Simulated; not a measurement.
# Zr2Cu: lattice vibrations and screening, part 2 of 4

Aim: for Zr2Cu, find the equilibrium cell, relax to small forces and stress, compute the phonons at Γ and, if it has a gap, its response to an electric field and read the electric field gradients at the nuclei.

DFT PBEsol, scalar-relativistic, plane waves, PAW.

## Step 4: Full relaxation

Input file input.yaml:

```yaml
crystal:
  lattice:
    - [-1.5904816284, 1.5904816284, 5.544671929]
    - [1.5904816284, -1.5904816284, 5.544671929]
    - [1.5904816284, 1.5904816284, -5.544671929]
  atoms:
    - { symbol: Zr, position: [0.3461939035, 0.3461939035, 0.0] }
    - { symbol: Zr, position: [0.6538060965, 0.6538060965, 0.0] }
    - { symbol: Cu, position: [0.0, 0.0, 0.0] }
basis:
  ecutwfc: 420
kpoints:
  mp_grid: { grid: [18, 18, 18] }
hamiltonian:
  xc: pbesol
scf:
  occupations: { method: gaussian, width: 0.1 }
output:
  forces: true
  stress: true
  eigenvalues: true
  write_density: true
  write_potential: true
  elf: true
  volumetric_format: npy
relax:
  adjacent_minimum: "off"
  f_tol: 0.005
  max_steps: 80
  cell: { stress_tol: 0.05 }
```

Started as:

```bash
> dft run input.yaml --threads 1 --pin off --max-ram 2560MiB --backend cpu --events-out ev --progress --plain --runs-dir out
```

The log of the run:

```text
Warning: RAYON_NUM_THREADS=1 ignored (pool sized by the plan → 1); use --threads N
basis.fft_grid_basis auto: the FFT boxes are laid along the combinations [[1, -1, 0], [0, 1, 0], [1, 0, 1]] of the cell's own vectors, 4.499, 5.984 and 3.181 Å long. The dense box has 32×40×24 points. Along the cell's own vectors, as sized, it would have 40×40×40, 2.08 times as many. Of the 16 symmetry operations that the crystal satisfies within crystal.symmetry.tolerance (time reversal apart; of a slab, those that keep its plane) the dense box along the cell's own vectors carries 16, and the one as laid loses 14 of those. basis.fft_grid_basis: typed keeps the cell's own vectors: state it where this run's energies or levels are differenced outside the engine with another run's, or held beside a run that keeps those vectors. Those combinations have planes normal to reciprocal vector 3, as the cell's own vectors have. Each planar average written beside output.write_density, output.write_potential has a row for each plane of the box: 24. The volumetric files lie along those combinations, not along the cell's own vectors: a cube or XSF file states them, and fields.json those of NumPy files.
Engine: dft, x86_64-unknown-linux-gnu
Pseudopotentials: kind: paw
Pseudopotential: Zr, paw, valence charge 12, recommended cutoff 420 eV (normal), Zr.paw
Pseudopotential: Cu, paw, valence charge 19, recommended cutoff 420 eV (normal), Cu.paw
Functional definition: PBEsol
  exchange = pbesol_x
  correlation = pbesol_c
Crystal: 3 atoms, lattice volume = 56.104 Å³
Basis set: ecut = 420 eV, 1103 PW (Γ), FFT grids on a1−a2, a2, a1+a3, exchange–correlation on 64×80×48 points (8 copies of the dense FFT grid, shifted against one another)
Bands: 26, of which v1, the nominal top of the filled ones, is band 22 counted from 1 (21 counted from 0)
Symmetry: 16 space group operations
Space group: I4/mmm (ITA 139), of the structure as read, at distance tolerance 3.8e-5 Å
k-points: 480 of 5832
Non-local potential: Zr, projectors of the file, l = 0: 3, l = 1: 2, l = 2: 2, l = 3: 2
Non-local potential: Cu, projectors of the file, l = 0: 3, l = 1: 2, l = 2: 3, l = 3: 1
PAW form: soft (Blöchl's): semilocal exchange-correlation on the pseudo side does not see the compensation charge
PAW frozen core: Zr, regenerated for the run's functional, and the local potential with it (the file was generated under x = pbe(κ = 0.804, μ = 0.2195149727645171), c = pbe(β = 0.06672455060314922))
PAW frozen core: Cu, regenerated for the run's functional, and the local potential with it (the file was generated under x = pbe(κ = 0.804, μ = 0.2195149727645171), c = pbe(β = 0.06672455060314922))
PAW one-centre angular grid: Zr, 590 points (default); XC on 64 Gauss nodes
PAW one-centre angular grid: Cu, 590 points (default); XC on 64 Gauss nodes
Initial density: superposition of atomic densities (neutral atoms: chi_scale 0, normalization atom), corrected by the library's trained network
Initial wavefunctions: pseudopotential atomic-orbital guess
Functional: x = pbesol(κ = 0.804, μ = 0.12345679012345678), c = pbesol(β = 0.046)
SCF iter   1: F=—  HF=-14846.469463 eV  |F-HF|=—  |Δ(HF+E_count)|=         —  Δρ=1.25e-2  dr2=6.89e-2  ethr=1.77e-3  ⟨swp⟩=3.9  Hψ=42613  notcnv=0
preconditioner: auto → Kerker (q_TF=auto, 2.610 Å⁻¹)  [metal: Δε(μ)=0.005 eV  Ē_g=13.448 eV  σ=0.100 eV  W_gap=0.03  n_scr=20 (ndim 8)  ℏωp=27.6 eV  f_vac=0.000  D(μ)=1.69/eV (n_scr^D=12)]
SCF iter   2: F=—  HF=-14846.461933 eV  |F-HF|=—  |Δ(HF+E_count)|=   7.53e-3  Δρ=2.99e-3  dr2=5.56e-3  ethr=1.60e-4  ⟨swp⟩=2.0  Hψ=21251  notcnv=0
SCF iter   3: F=—  HF=-14846.461114 eV  |F-HF|=—  |Δ(HF+E_count)|=   8.19e-4  Δρ=2.10e-3  dr2=3.28e-3  ethr=1.29e-5  ⟨swp⟩=2.1  Hψ=15156  notcnv=0
SCF iter   4: F=—  HF=-14846.460732 eV  |F-HF|=—  |Δ(HF+E_count)|=   3.82e-4  Δρ=3.28e-4  dr2=8.10e-5  ethr=7.63e-6  ⟨swp⟩=2.1  Hψ=15469  notcnv=0
SCF iter   5: F=—  HF=-14846.460721 eV  |F-HF|=—  |Δ(HF+E_count)|=   1.06e-5  Δρ=1.03e-4  dr2=5.56e-6  ethr=1.88e-7  ⟨swp⟩=2.0  Hψ=19430  notcnv=0
SCF iter   6: F=—  HF=-14846.460722 eV  |F-HF|=—  |Δ(HF+E_count)|=   7.62e-7  Δρ=2.21e-5  dr2=2.70e-7  ethr=1.29e-8  ⟨swp⟩=2.0  Hψ=16448  notcnv=0
SCF iter   7: F=-14846.460722 eV  HF=-14846.460722 eV  |F-HF|=1.84e-8  |Δ(HF+E_count)|=   5.24e-8  Δρ=7.55e-6  dr2=2.65e-8  ethr=2.33e-10  ⟨swp⟩=7.5  Hψ=76679  notcnv=0
SCF 1 converged in 7 iterations: F = -14846.460722 eV  dr2 = 2.65e-8
relax step   1: F+E_penalty+E_count = -14846.46072214 eV  Δ(F+E_penalty+E_count) = +0.000e0 eV  max|allowed force component| = 4.693e-2 eV/Å  Δτ_max = 0.0000 Å  P = +0.007 GPa  Ω = 56.104 Å³  (7 SCF iters, dr2 threshold 1.00e-7 eV, accepted)
Crystal: 3 atoms, lattice volume = 56.313 Å³
Initial density: handed on by an earlier stage of this run
Initial wavefunctions: those handed on with the density
iter 1 solved again at ethr=3.29e-5 eV; its pass at ethr=3.10e-3 eV (dr2=1.41e-2 eV) is discarded
SCF iter   1: F=—  HF=-14846.461287 eV  |F-HF|=—  |Δ(HF+E_count)|=         —  Δρ=2.75e-3  dr2=1.41e-2  ethr=3.29e-5  ⟨swp⟩=1.1  Hψ=52926  notcnv=0
preconditioner: auto → Kerker (q_TF=auto, 2.608 Å⁻¹)  [metal: Δε(μ)=0.006 eV  Ē_g=13.514 eV  σ=0.100 eV  W_gap=0.03  n_scr=20 (ndim 8)  ℏωp=27.6 eV  f_vac=0.000  D(μ)=1.72/eV (n_scr^D=12)]
SCF iter   2: F=—  HF=-14846.459989 eV  |F-HF|=—  |Δ(HF+E_count)|=   1.30e-3  Δρ=1.17e-3  dr2=4.64e-3  ethr=3.28e-5  ⟨swp⟩=1.0  Hψ=12480  notcnv=0
SCF iter   3: F=—  HF=-14846.459299 eV  |F-HF|=—  |Δ(HF+E_count)|=   6.90e-4  Δρ=1.45e-3  dr2=1.30e-3  ethr=1.08e-5  ⟨swp⟩=2.0  Hψ=16720  notcnv=0
SCF iter   4: F=—  HF=-14846.459079 eV  |F-HF|=—  |Δ(HF+E_count)|=   2.20e-4  Δρ=1.82e-4  dr2=1.14e-5  ethr=3.03e-6  ⟨swp⟩=2.0  Hψ=16235  notcnv=0
SCF iter   5: F=—  HF=-14846.459080 eV  |F-HF|=—  |Δ(HF+E_count)|=   5.08e-7  Δρ=2.40e-5  dr2=3.88e-7  ethr=2.65e-8  ⟨swp⟩=2.4  Hψ=20747  notcnv=0
SCF iter   6: F=-14846.459080 eV  HF=-14846.459080 eV  |F-HF|=1.83e-8  |Δ(HF+E_count)|=   5.64e-7  Δρ=1.04e-5  dr2=7.60e-8  ethr=3.23e-10  ⟨swp⟩=8.8  Hψ=84813  notcnv=0
SCF 2 converged in 6 iterations: F = -14846.459080 eV  dr2 = 7.60e-8
relax step   2: F+E_penalty+E_count = -14846.45908018 eV  Δ(F+E_penalty+E_count) = +1.642e-3 eV  max|allowed force component| = 1.610e-1 eV/Å  Δτ_max = 0.0138 Å  P = -0.503 GPa  Ω = 56.313 Å³  energy of the carried Pulay correction = -3.945e-5 eV  (6 SCF iters, dr2 threshold 1.39e-7 eV, rejected (line search))
Crystal: 3 atoms, lattice volume = 56.105 Å³
iter 1 solved again at ethr=2.41e-5 eV; its pass at ethr=3.10e-3 eV (dr2=1.04e-2 eV) is discarded
SCF iter   1: F=—  HF=-14846.462603 eV  |F-HF|=—  |Δ(HF+E_count)|=         —  Δρ=2.55e-3  dr2=1.03e-2  ethr=2.41e-5  ⟨swp⟩=1.0  Hψ=52248  notcnv=0
preconditioner: auto → Kerker (q_TF=auto, 2.610 Å⁻¹)  [metal: Δε(μ)=0.002 eV  Ē_g=13.482 eV  σ=0.100 eV  W_gap=0.01  n_scr=20 (ndim 8)  ℏωp=27.6 eV  f_vac=0.000  D(μ)=1.70/eV (n_scr^D=12)]
SCF iter   2: F=—  HF=-14846.461666 eV  |F-HF|=—  |Δ(HF+E_count)|=   9.36e-4  Δρ=9.69e-4  dr2=3.17e-3  ethr=2.40e-5  ⟨swp⟩=1.0  Hψ=12480  notcnv=0
SCF iter   3: F=—  HF=-14846.461183 eV  |F-HF|=—  |Δ(HF+E_count)|=   4.83e-4  Δρ=1.07e-3  dr2=8.89e-4  ethr=7.38e-6  ⟨swp⟩=2.0  Hψ=16411  notcnv=0
SCF iter   4: F=—  HF=-14846.461047 eV  |F-HF|=—  |Δ(HF+E_count)|=   1.36e-4  Δρ=1.47e-4  dr2=7.96e-6  ethr=2.07e-6  ⟨swp⟩=2.0  Hψ=15873  notcnv=0
SCF iter   5: F=—  HF=-14846.461047 eV  |F-HF|=—  |Δ(HF+E_count)|=   3.59e-7  Δρ=2.25e-5  dr2=3.46e-7  ethr=1.85e-8  ⟨swp⟩=2.5  Hψ=20382  notcnv=0
SCF iter   6: F=—  HF=-14846.461048 eV  |F-HF|=—  |Δ(HF+E_count)|=   1.49e-6  Δρ=7.91e-6  dr2=4.52e-8  ethr=8.05e-10  ⟨swp⟩=2.0  Hψ=21285  notcnv=0
SCF iter   7: F=—  HF=-14846.461048 eV  |F-HF|=—  |Δ(HF+E_count)|=  7.40e-10  Δρ=2.29e-6  dr2=3.62e-9  ethr=1.05e-10  ⟨swp⟩=2.1  Hψ=17579  notcnv=0
SCF iter   8: F=—  HF=-14846.461048 eV  |F-HF|=—  |Δ(HF+E_count)|=  1.62e-10  Δρ=4.79e-7  dr2=1.63e-10  ethr=8.43e-12  ⟨swp⟩=2.0  Hψ=16914  notcnv=0
SCF iter   9: F=-14846.461048 eV  HF=-14846.461048 eV  |F-HF|=1.82e-12  |Δ(HF+E_count)|=  5.46e-11  Δρ=6.85e-8  dr2=2.87e-12  ethr=1.00e-12  ⟨swp⟩=5.1  Hψ=54398  notcnv=0
SCF 3 converged in 9 iterations: F = -14846.461048 eV  dr2 = 2.87e-12
relax step   3: F+E_penalty+E_count = -14846.46104805 eV  Δ(F+E_penalty+E_count) = -3.259e-4 eV  max|allowed force component| = 2.134e-3 eV/Å  Δτ_max = 0.0030 Å  P = -0.015 GPa  Ω = 56.105 Å³  energy of the carried Pulay correction = -2.965e-7 eV  (9 SCF iters, accepted)
Crystal: 3 atoms, lattice volume = 56.102 Å³
iter 1 solved again at ethr=7.07e-8 eV; its pass at ethr=3.10e-3 eV (dr2=3.04e-5 eV) is discarded
SCF iter   1: F=—  HF=-14846.461171 eV  |F-HF|=—  |Δ(HF+E_count)|=         —  Δρ=2.26e-4  dr2=2.11e-5  ethr=7.07e-8  ⟨swp⟩=2.9  Hψ=64726  notcnv=0
preconditioner: auto → Kerker (q_TF=auto, 2.610 Å⁻¹)  [metal: Δε(μ)=0.020 eV  Ē_g=13.498 eV  σ=0.100 eV  W_gap=0.11  n_scr=20 (ndim 8)  ℏωp=27.6 eV  f_vac=0.000  D(μ)=1.69/eV (n_scr^D=12)]
SCF iter   2: F=—  HF=-14846.461169 eV  |F-HF|=—  |Δ(HF+E_count)|=   1.99e-6  Δρ=1.21e-4  dr2=7.41e-6  ethr=4.91e-8  ⟨swp⟩=1.0  Hψ=12480  notcnv=0
SCF iter   3: F=—  HF=-14846.461167 eV  |F-HF|=—  |Δ(HF+E_count)|=   1.45e-6  Δρ=7.51e-5  dr2=2.20e-6  ethr=1.72e-8  ⟨swp⟩=2.0  Hψ=16596  notcnv=0
SCF iter   4: F=—  HF=-14846.461167 eV  |F-HF|=—  |Δ(HF+E_count)|=   5.43e-7  Δρ=1.31e-5  dr2=1.12e-7  ethr=5.11e-9  ⟨swp⟩=2.0  Hψ=17703  notcnv=0
iter 5 did not close the SCF: its close was put off for the readings that it lacked (scf_convergence_deferred on its scf_iter line)
SCF iter   5: F=-14846.461167 eV  HF=-14846.461167 eV  |F-HF|=1.39e-8  |Δ(HF+E_count)|=   2.67e-8  Δρ=5.24e-6  dr2=1.13e-8  ethr=2.61e-10  ⟨swp⟩=2.0  Hψ=17343  notcnv=0
SCF iter   6: F=-14846.461167 eV  HF=-14846.461167 eV  |F-HF|=9.46e-11  |Δ(HF+E_count)|=   1.42e-9  Δρ=6.79e-7  dr2=2.57e-10  ethr=2.62e-11  ⟨swp⟩=5.0  Hψ=68597  notcnv=0
SCF 4 converged in 6 iterations: F = -14846.461167 eV  dr2 = 2.57e-10
relax step   4: F+E_penalty+E_count = -14846.46116690 eV  Δ(F+E_penalty+E_count) = -1.189e-4 eV  max|allowed force component| = 2.820e-4 eV/Å  Δτ_max = 0.0004 Å  P = -0.009 GPa  Ω = 56.102 Å³  energy of the carried Pulay correction = +3.570e-7 eV  (6 SCF iters, dr2 threshold 7.74e-8 eV, accepted)
Initial wavefunctions: pseudopotential atomic-orbital guess (no wavefunctions were taken with the density)
iter 1 solved again at ethr=5.40e-9 eV; its pass at ethr=3.10e-3 eV (dr2=2.32e-6 eV) is discarded
SCF iter   1: F=—  HF=-14846.461165 eV  |F-HF|=—  |Δ(HF+E_count)|=         —  Δρ=1.23e-4  dr2=1.77e-7  ethr=5.40e-9  ⟨swp⟩=3.7  Hψ=81543  notcnv=0
SCF iter   2: F=—  HF=-14846.461168 eV  |F-HF|=—  |Δ(HF+E_count)|=   2.31e-6  Δρ=6.26e-5  dr2=4.57e-8  ethr=4.11e-10  ⟨swp⟩=1.0  Hψ=12480  notcnv=0
SCF iter   3: F=—  HF=-14846.461168 eV  |F-HF|=—  |Δ(HF+E_count)|=   2.07e-7  Δρ=6.85e-7  dr2=1.40e-10  ethr=1.06e-10  ⟨swp⟩=1.0  Hψ=12480  notcnv=0
iter 4 did not close the SCF: its close was put off for the readings that it lacked (scf_convergence_deferred on its scf_iter line)
SCF iter   4: F=-14846.461168 eV  HF=-14846.461168 eV  |F-HF|=3.64e-12  |Δ(HF+E_count)|=  2.91e-11  Δρ=1.56e-7  dr2=1.24e-11  ethr=1.00e-12  ⟨swp⟩=2.0  Hψ=19555  notcnv=0
iter 5 did not close the SCF: its close was put off for the readings that it lacked (scf_convergence_deferred on its scf_iter line)
SCF iter   5: F=-14846.461168 eV  HF=-14846.461168 eV  |F-HF|=0.00e0  |Δ(HF+E_count)|=  3.64e-12  Δρ=8.81e-8  dr2=4.39e-12  ethr=1.00e-12  ⟨swp⟩=1.0  Hψ=12480  notcnv=0
iter 6 did not close the SCF: its close was put off for the readings that it lacked (scf_convergence_deferred on its scf_iter line)
SCF iter   6: F=-14846.461168 eV  HF=-14846.461168 eV  |F-HF|=0.00e0  |Δ(HF+E_count)|=  5.46e-12  Δρ=3.46e-8  dr2=6.78e-13  ethr=1.00e-12  ⟨swp⟩=1.0  Hψ=12480  notcnv=0
iter 7 did not close the SCF: its close was put off for the readings that it lacked (scf_convergence_deferred on its scf_iter line)
SCF iter   7: F=-14846.461168 eV  HF=-14846.461168 eV  |F-HF|=1.82e-12  |Δ(HF+E_count)|=  5.46e-12  Δρ=7.93e-9  dr2=6.05e-14  ethr=1.00e-12  ⟨swp⟩=1.0  Hψ=12480  notcnv=0
SCF iter   8: F=-14846.461168 eV  HF=-14846.461168 eV  |F-HF|=7.28e-12  |Δ(HF+E_count)|=  3.64e-12  Δρ=1.94e-9  dr2=1.41e-15  ethr=1.00e-12  ⟨swp⟩=2.9  Hψ=39452  notcnv=0
SCF 5 converged in 8 iterations: F = -14846.461168 eV  dr2 = 1.41e-15
relax step   5: F+E_penalty+E_count = -14846.46116787 eV  Δ(F+E_penalty+E_count) = -9.641e-7 eV  max|allowed force component| = 2.856e-4 eV/Å  Δτ_max = 0.0000 Å  P = -0.009 GPa  Ω = 56.102 Å³  stress off target by 2.12e-2 GPa  SCF on the basis re-selected at this cell (its energy is not comparable with the rows above)  (8 SCF iters)
basis re-selected at this cell: Δ(F+E_penalty+E_count) = -9.641e-7 eV, ΔP = +0.000 GPa vs the last step (what re-selecting the basis moved, of the pressure what is left beyond the Pulay correction that the steps carried, after the strain that the cell walked since its last selection, with what the two solves' SCF thresholds leave and, on support functions, any second-order correction that the steps lacked; it is no measure of the basis error at this ecutwfc). This SCF's stress stands 2.12e-2 GPa from its target on what of the cell is left free (relax.cell.stress_tol is 5.00e-2 GPa) and its largest allowed force component is 2.86e-4 eV/Å (relax.f_tol is 5.00e-3 eV/Å): within both
SCF converged after 8 iterations
Free energy (F): -14846.461168 eV
Harris-Foulkes:  -14846.461168 eV  (|F-HF|=7.28e-12)
Internal energy: -14846.452712 eV  (E = F + TS)
E sigma→0 (E₀):  -14846.456940 eV
Entropy (-TS):   -0.008456 eV (-2.819 meV/atom)
Fermi energy:    15.150798 eV
--- Per-component energies (eV) ---
  E_band       = -563.657841
  E_kinetic    = 967.495367
  E_local      = -6375.418174  (includes V_loc(G=0)·N_el)
  E_nonlocal   = 551.125657
  E_hartree    = 2698.575680
  E_xc         = -410.771194
  E_vxc        = -497.155335  (∫ρ·V_xc dr)
  E_paw        = -7423.354879  (= ΣΔE_a)
  E_vpaw       = -606.857021  (= ΣTr[D̂ρ^β])
  E_aug_tail   = 0.000304  (compensation charges beyond the density's cutoff)
  E_ewald      = -4854.643116
  E_core_change = 0.537643  (= ΣΔE_core)
  E_smearing   = -0.008456  (= −TS)
  E_closure    = -0.000000  (closes the sum)
  Σ components = -14846.461168   (vs F -14846.461168, Δ=0.00e0)
--- Forces (eV/Å), atoms counted from 1 ---
  atom   1  Zr     0.00000000     0.00000000    -0.00028560
  atom   2  Zr     0.00000000     0.00000000     0.00028560
  atom   3  Cu     0.00000000    -0.00000000     0.00000000
  max |Σ_I F_I| component: 4.73e-30 eV/Å
--- Stress (GPa, compression-positive) ---
       -0.002459       0.000000       0.000000
        0.000000      -0.002459       0.000000
       -0.000000       0.000000      -0.021189
  P = ⅓ Tr σ = -0.0087 GPa (-0.087 kbar)
--- Band table (eV; the first three rows and the last of 480) ---
  k-point 0: bands = ["-97.6552", "-55.1892", "-55.1892", "-55.1197", "-33.5190", "-33.3688", "-11.9107", "-11.3732", "-11.3732", "-11.1794", "-11.1412", "-11.1412", "8.2285", "11.1818", "11.3194", "11.8875", "11.9371", "11.9371", "12.0437", "13.3242", "14.8446", "15.4657", "17.1364", "17.1364", "17.2335", "17.8765"]
  k-point 1: bands = ["-97.6552", "-55.1893", "-55.1893", "-55.1197", "-33.5139", "-33.3678", "-11.9032", "-11.3996", "-11.3907", "-11.1641", "-11.1637", "-11.1541", "8.3486", "11.2039", "11.3531", "11.8116", "11.9144", "12.0241", "12.1325", "13.4198", "14.7616", "15.4828", "16.8180", "16.9582", "17.0702", "17.8587"]
  k-point 2: bands = ["-97.6552", "-55.1896", "-55.1896", "-55.1196", "-33.4990", "-33.3648", "-11.8830", "-11.4564", "-11.4410", "-11.2260", "-11.1911", "-11.1390", "8.6949", "11.2692", "11.4449", "11.7679", "11.8596", "11.9629", "12.5114", "13.6778", "14.5159", "15.5133", "16.4372", "16.6254", "16.9092", "17.7458"]
  k-point 479: bands = ["-97.6552", "-55.1892", "-55.1892", "-55.1197", "-33.5059", "-33.3824", "-11.7391", "-11.3857", "-11.3857", "-11.3655", "-11.1279", "-11.1279", "9.2427", "10.5830", "11.0499", "11.0530", "11.9396", "11.9396", "12.0475", "13.7204", "14.2086", "15.2410", "16.1783", "16.1783", "18.0724", "18.6975"]
--- Relaxed structure (4 steps of the walk, 3 accepted, 1 SCFs on fresh bases) ---
  F+E_penalty+E_count = -14846.46116787 eV   max|allowed force component| = 2.856e-4 eV/Å   (the final SCF, on the basis selected at the relaxed cell)
  cell:  # Å, volume = 56.1020 Å³
    - [-1.5938493917231162, 1.5938493917231162, 5.5210789788608325]
    - [1.5938493917231162, -1.5938493917231162, 5.5210789788608325]
    - [1.5938493917231162, 1.5938493917231162, -5.5210789788608325]
  atoms:
    - { symbol: Zr, position: [0.3465027734060403, 0.3465027734060403, 8.744095395485583e-36] }
    - { symbol: Zr, position: [0.6534972265939597, 0.6534972265939597, 9.299230162471497e-36] }
    - { symbol: Cu, position: [-5.8099464329328985e-39, 1.0141214851338984e-36, 1.0987667113014656e-36] }
```

It took 1.9 min on 1 thread of Intel Xeon 6975P-C (Granite Rapids), shared host; peak memory 0.83 GiB.

The steps of the relaxation:

```
step  energy from step 1 (eV/cell)  largest force component (eV/Å)  pressure (GPa)  volume (Å³)
   1                        0.0000                          0.0469            0.01        56.10
   2                        0.0016                          0.1610           -0.50        56.31
   3                       -0.0003                          0.0021           -0.01        56.11
   4                       -0.0004                          0.0003           -0.01        56.10
   5                       -0.0004                          0.0003           -0.01        56.10
```

Step 1 is the start. Step 5 repeats the geometry before it on a plane-wave basis chosen anew for that cell, so its energy need not be comparable with the rows above. Step 2 was tried and not accepted.

Lengths and angles in the start's conventional setting:

|  | before | after | change |
| --- | --- | --- | --- |
| a (Å) | 3.181 | 3.188 | +0.2 % |
| b (Å) | 3.181 | 3.188 | +0.2 % |
| c (Å) | 11.089 | 11.042 | -0.4 % |
| volume (Å³/atom) | 18.70 | 18.70 | 0.0 % |
| shortest distance (Å) | 2.823 | 2.820 | -0.1 % |
| space group (0.01 Å) | I4/mmm | I4/mmm | same |

Forces and stress were held to the start's 16 operations: a distortion of lower symmetry was not tested.

Axes a, b and c in the maps are those of this run's conventional cell (a, b, c = 3.188, 3.188, 11.042 Å).

Density in a lattice plane of the grid's cell (edges 3.19 and 11.04 Å, at 0.000 of the third edge), which holds Zr and Cu.

Ten even steps from ' ' (0.14 e/Å³) to '@' (69.81 e/Å³):
```
            
            
            
            
            
            
            
            
            
            
            
            
            
            
            
            
            
            
            
@@..      ..
```
Columns run along the first of these edges and rows up along the second, over one cell in 6 and 20 even steps from the bottom left corner. Atoms in the plane (fractional): Zr at (0.00, 0.35), Zr at (0.00, 0.65), Cu at (0.00, 0.00).

ELF in the same plane.

Ten even steps from ' ' (0.04) to '@' (0.93):
```
--..::--::..
::::--::--::
++==::..::==
====++++++==
::..==%%==..
%%##::++::##
  %%::..::%%
%%##..::..##
....::--::..
..::------::
....::--::..
%%##..::..##
  %%::..::%%
%%##::++::##
::..==%%==..
====++++++==
++==::..::==
::::--::--::
--..::--::..
@@--..--..--
```
Columns run along the first of these edges and rows up along the second, over one cell in 6 and 20 even steps from the bottom left corner. Atoms in the plane (fractional): Zr at (0.00, 0.35), Zr at (0.00, 0.65), Cu at (0.00, 0.00).

Both are smooth fields of the valence electrons: close to the nuclei they are not physical.

The highest ELF values outside the cores: 0.79 between the atoms, 1.9 Å from Zr.

[end of part 2 of 4]
